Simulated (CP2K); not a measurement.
The system is BaO.

```
Ba O
1.0
     3.88909    0.00000    0.00000
     1.94454    3.36805    0.00000
     1.94454    1.12268    3.17543
Ba O
1 1
Cartesian
  0.0000 0.0000 0.0000
  3.8891 2.2454 1.5877
```

Program: CP2K 2026.2. Alike in all runs: no spin polarisation; cell as given; k mesh 8 × 8 × 8.

Task: Order these runs on this cell by their pressure, lowest first.
A. level r2SCAN; potentials or basis POTENTIAL_UZH Ba GTH-SCAN-q10, O GTH-SCAN-q6; TZVP-MOLOPT-SCAN-GTH basis; smearing fermi-dirac 0.0259 eV; EPS_DEFAULT 1.0E-10; NGRIDS 5; points a segment of the path (NPOINTS) 10; bands added on the path 4; CUTOFF of the grids 850 Ry
B. level LDA; potentials or basis GTH_POTENTIALS Ba GTH-PADE-q10, O GTH-PADE-q6; TZVP-MOLOPT-PBE-GTH basis; smearing fermi-dirac 0.01 eV; EPS_DEFAULT 1.0E-9; NGRIDS 4; points a segment of the path (NPOINTS) 10; bands added on the path 4; CUTOFF of the grids 600 Ry
C. level PBEsol; potentials or basis POTENTIAL_UZH Ba GTH-PBE-q10, O GTH-PBE-q6; TZVP-MOLOPT-PBE-GTH basis; smearing fermi-dirac 0.05 eV; EPS_DEFAULT 1.0E-10; NGRIDS 4; CUTOFF of the grids 600 Ry

Result: B (-1.7 GPa), C (1.4 GPa), A (4.5 GPa).

Caveats: the basis of atomic orbitals isn't converged, which shifts pressures, moduli and gaps; the potentials were made for another functional, which shifts forces and pressure (some runs).

Wall-clock times with 2 atoms in the input: r2SCAN band structure, 80 s; LDA band structure, 1.8 min; PBEsol single point, 2.5 min. They ran on one thread of Arm Neoverse V2. Launch command of the longest: `OMP_NUM_THREADS=1 cp2k.psmp -i bao_scf.inp -o bao_scf.out`. The times give a sense of scale, and aren't a controlled comparison. The hosts were shared with other jobs.
